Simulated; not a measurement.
SnS: reading a single point

```
Sn S
1.0
     2.08439    5.76875    0.00000
     2.08439   -5.76875    0.00000
     0.00000    0.00000   -4.19793
Sn S
2 2
Direct
  0.12000 0.88000 0.75000
  0.88000 0.12000 0.25000
  0.34900 0.65100 0.75000
  0.65100 0.34900 0.25000
```

Method: PBEsol, spin-orbit coupling; PAW, plane waves to 420 eV, 6×6×5 Γ-centred mesh, fermi-dirac occupations (width 0.1 eV), atoms fixed.

The state carries no moments; the state need not be the lowest.

Q: Is the cell too large or too small?

A: The pressure is -5.0 GPa (compression positive), so with the atoms held at these fractions the cell would first shrink. The principal stresses -5.5, -5.4, -4.1 GPa differ, so its shape would change too.

Q: How is the charge shared?

A: Bader charges in e: Sn +0.94, S -0.94. In the mean Sn gives up most and S takes most.

Q: Metal or insulator? Give the gap.

A: The gap is 0.62 eV, direct at the points sampled.

Q: Where is the largest force?

A: The largest is on Sn2 (and as large on other atoms): 0.57 eV/Å, components (0.00, -0.57, 0.00). It makes 0° with the line to a nearest neighbour, S4 at 2.64 Å, pointing towards it.

Q: What is the character of the valence top and the conduction bottom?

A: Within 0.7 eV of the edges, the states project mainly on S p (65 %), Sn s (19 %) and Sn p (13 %) below the gap and on Sn p (64 %) and S p (14 %) above it.

Origin: a database entry at a rescaled volume. Caveats: the mesh misses a band edge that the path finds.

Timing: the run behind this (4 atoms in its input) took 69 s of wall time on 2 threads (processor not recorded). The program was a development build.
